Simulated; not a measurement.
# NbPO₅ — electrostatic potentials at the O nuclei

Cell: a COD entry (the cell was measured well above room temperature) whose atoms were relaxed with PBE, the cell held.

```cif
data_NbPO5
_symmetry_space_group_name_H-M 'P4/nmm:1'
_symmetry_Int_Tables_number 129
_cell_length_a 6.4043
_cell_length_b 6.4043
_cell_length_c 4.1196
_cell_angle_alpha 90.000
_cell_angle_beta 90.000
_cell_angle_gamma 90.000
loop_
_atom_site_label
_atom_site_type_symbol
_atom_site_symmetry_multiplicity
_atom_site_Wyckoff_symbol
_atom_site_fract_x
_atom_site_fract_y
_atom_site_fract_z
Nb Nb 2 c 0.5000 0.0000 0.7876
P P 2 b 0.5000 0.5000 0.5000
O5 O 2 c 0.5000 0.0000 0.2164
O7 O 8 i 0.0000 0.1940 0.2814
```

One atom of each set is listed.

The numbers come from a DFT calculation (PBE, plane waves and PAW, scalar-relativistic, 420 eV cutoff, Γ-centred 4×4×6 k-points, Fermi–Dirac smearing 0.02 eV).

The potential at a nucleus is that of all electrons and the other nuclei. A higher potential binds the core electrons more strongly, so differences between sites of one element are the initial-state part of core-level shifts.

Q: Rank the O sites by the potential at the nucleus, lowest first, and give each against the lowest.
A. O5: 1 Nb at 1.77 Å; also 1 Nb at 2.35 Å
B. O7: 1 P at 1.53 Å, 1 Nb at 1.98 Å, angle 152°

A: A (0.00 V), B (0.52 V).

At this cell the PBE pressure is 5 GPa, with principal stresses up to 6 GPa in size, so it isn't the equilibrium cell of PBE.

The run behind this (14 atoms in its input) needed 81 s on one thread of Arm Neoverse V1. The command was `dft run input.yaml --threads 1 --pin off --max-ram 2560MiB --backend cpu --events-out ev --progress --plain --runs-dir out`. The host was shared, and the program was a development build.
